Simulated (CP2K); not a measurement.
# Sn2Pt under changes of volume

One of the cells (22.102 Å³/atom); the others are scaled copies at fixed shape and fractional positions:

```
CELL_PARAMETERS angstrom
4.54316 0.00000 0.00000
2.27158 3.93449 0.00000
2.27158 1.31150 3.70948
ATOMIC_POSITIONS crystal
Pt 0.00000 0.00000 0.00000
Sn 0.75000 0.75000 0.75000
Sn 0.25000 0.25000 0.25000
```

| Item | Value |
| --- | --- |
| Program | CP2K 2026.2 |
| Functional | LDA |
| Potentials or basis | GTH_POTENTIALS Pt GTH-PADE-q18, Sn GTH-PADE-q4; TZVP-MOLOPT-PBE-GTH basis |
| Density cutoff | 6123 eV |
| k mesh | 7 × 7 × 7 |
| Occupations | fermi-dirac, width 0.05 eV |
| Spin | no spin polarisation |

```csv
volume (Å³/atom),energy over the lowest point (meV/atom),pressure (GPa)
20.776,?,?
21.218,0.00,-0.8
21.660,5.70,-3.4
22.102,18.12,-5.7
22.544,36.58,-7.7
22.986,60.41,-9.5
23.428,89.02,-11.1
```

Task: What does the run at 20.776 Å³/atom give?

Result: Energy over the lowest point 1.74 meV/atom; pressure 2.0 GPa.

Worked out: A Birch-Murnaghan fit of order 3 (a polynomial in V^(-2/3)) to the other rows has its minimum at 21.10 Å³/atom, just outside them, with B0 = V·E''(V) = 135 GPa and B' = 4.5. It gives 1.87 meV/atom at 20.776 Å³/atom, against the run's 1.74, and -dE/dV = 2.2 GPa, against 2.0.

Energies are extrapolated to zero smearing.

Caveats: the basis of atomic orbitals isn't converged, which shifts pressures, moduli and gaps.

Cost: 7 timed runs behind this (LDA single point; inputs of 3 atoms) needed 51 to 62 s of wall time each (median 57 s), on one thread of Intel Xeon Platinum 8488C (Sapphire Rapids). Launch command: `OMP_NUM_THREADS=1 cp2k.psmp -i sn2pt_eos.inp -o sn2pt_eos.out`. The hosts were shared, so the times are rough.
